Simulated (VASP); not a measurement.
GaAs: single point with LDA

Crystal: GaAs.

```
Ga As
1.0
     3.94716    0.00000    0.00000
    -1.97358    3.41834    0.00000
     0.00000    0.00000    6.51214
Ga As
2 2
Cartesian
  0.0000 2.2789 6.5128
  1.9736 1.1394 3.2567
  0.0000 2.2789 2.4349
  1.9736 1.1394 5.6910
```

Measurements of this composition are mostly on another form, of space group No. 216.

```yaml
Program: VASP 6.6.1
Task: single point
Functional: LDA
Potentials_or_basis: VASP PAW LDA potentials, release 64 (Ga_d, As)
Cutoff: 520 eV
k_mesh: 12 × 12 × 6
Occupations: gaussian, width 0.01 eV
Spin: no spin polarisation
Dipole_correction: no
Further_INCAR_settings: ALGO = Normal; EDIFF = 1e-07; NBANDS = 26
```

| Property | Result |
| --- | --- |
| Pressure | 0.3 GPa |
| Band gap on the k mesh | 0.55 eV, direct |

Levels at points of the mesh, in eV from the valence-band top:
```tsv
k point	band 15	band 16	band 17	band 18	band 19	band 20	band 21	band 22
(0.00, 0.00, 0.00)	-1.31	-0.20	0.00	0.00	0.55	0.66	3.41	3.41
(0.50, 0.00, 0.00)	-4.33	-2.86	-2.58	-1.29	1.17	2.28	3.69	4.50
(0.00, 0.00, 0.50)	-0.75	-0.75	-0.75	-0.75	1.41	1.41	4.26	4.26
(0.50, 0.00, 0.50)	-2.33	-2.33	-2.20	-2.20	1.17	1.17	2.80	2.80
```

Run time: 2 min on 1 thread of Intel(R) Xeon(R) Platinum 8488C (Sapphire Rapids) (shared host), peak memory 0.27 GiB.

A k mesh can miss the band edges. A hybrid or GW would open this gap; LDA tends to underestimate it.
